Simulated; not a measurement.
GaSb: energy less reference against wave cutoff

All results are calculated. One setting of a density functional single point varied, free energy counted from the run at the reference value, pressure positive in compression; periodic cell, basis, potentials, k mesh and filling as listed.

Structure of every row (space group I-4m2, No. 119):
```
CELL_PARAMETERS angstrom
-2.75340 2.75340 1.59070
2.75340 -2.75340 1.59070
2.75340 2.75340 -1.59070
ATOMIC_POSITIONS crystal
Ga 0.25000 0.75000 0.50000
Sb 0.00000 0.00000 0.00000
```

Settings of every row: functional r2SCAN; dispersion none; potentials PAW; k mesh 6x6x6; k shift 0x0x0; occupations fermi dirac; smearing width 0.1 eV; spin none; varied setting wave cutoff; reference wave cutoff 600 eV.

Limits: coarse k mesh, up to 40 meV an atom off; the cell comes from a prototype or a list of computed structures and needn't be the stable phase.

Limits of some rows: cutoff under the advised one (row 1, 2, 3).

```
row  wave cutoff (eV)  energy less reference (meV/atom)
  1               300                             106.1
  2               375                                 ?
  3               450                              1.66
  4               525                              0.27
  5               600                                 0
```

Question: what energy less reference should row 2 give?

Worked fit of energy less reference. Measure energy less reference from the row at the highest cutoff, 0.00 meV/atom, and take the logarithm of what remains: 300 → 4.66, 450 → 0.51, 525 → -1.31. A straight line through these is ln|rest| = 12.642 − 0.02672 × cutoff, so the rest falls by a factor of e every 37.4 eV; from 3 rows that is a rough guide, not a law, and the row at the highest cutoff isn't the limit itself. At 375 eV the line gives ln|rest| = 2.622, a rest of 13.76 meV/atom, and so 0.00 + 13.76 = 13.76 meV/atom.

The calculation gave 3.73 meV/atom. The fit lies 10.03 meV/atom (270 % of the value, 9.5 % of the column's range) above it; its largest miss of a shown row is 4.00 meV/atom.

Time and hardware: 5 timed runs behind this (inputs of 2 atoms) took 2.6 to 5.8 s of wall time each (median 3.5 s), on one thread of Arm Neoverse V2. The hosts were shared with other jobs. The program was a development build.
